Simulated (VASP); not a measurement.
Here is a VASP 6.6.1 calculation.

INCAR

```
PREC = Accurate ; ENCUT = 600
EDIFF = 1E-6 ; ISMEAR = 0
SIGMA = 0.05 ; LREAL = False
LASPH = True ; NELM = 100
ALGO = Normal ; ISIF = 3
LWAVE = False ; LCHARG = False
METAGGA = R2SCAN ; LMIXTAU = True
IBRION = 2 ; NSW = 60
EDIFFG = -0.005
```

File KPOINTS:

```
Automatic mesh
0
Gamma
  6 6 6
```

Contents of POSCAR:

```
CuCl2
1.0
   -2.2548590000      2.2548590000      6.8599030000
    2.2548590000     -2.2548590000      6.8599030000
    2.2548590000      2.2548590000     -6.8599030000
Cu Cl
1 2
Direct
    0.0000000000      0.0000000000      0.0000000000
    0.0000000000      0.5000000000      0.5000000000
    0.5000000000      0.0000000000      0.5000000000
```

Potentials or basis: VASP PAW PBE potentials, release 64 (Cu, Cl).

The run is started by

```sh
$ cat potpaw_PBE.64/Cu/POTCAR potpaw_PBE.64/Cl/POTCAR > POTCAR
$ mpirun -np 1 vasp_std > vasp.out
```

(1) Estimate the space group after relaxing (to 0.05 Å).

(2) What does it give for the relaxed volume?

(3) Predict the relaxed cell.

Answers

(1) I4/mmm (No. 139).

(2) 46.17 Å³/atom.

(3) a = 7.557 Å, b = 7.557 Å, c = 7.557 Å, α = 145.40°, β = 145.40°, γ = 49.74°.

Caveat: the PAW data sets were made with another functional, which shifts forces and pressure a little; an odd number of electrons without spin polarisation forces a metal; a magnetic or distorted state may lie lower; the run has no spin polarisation.

The r2SCAN cell relaxation behind this (3 atoms in its input) took 34 min on one MPI rank of Intel Xeon 6975P-C (Granite Rapids). The host was shared with other jobs, which can slow a run.
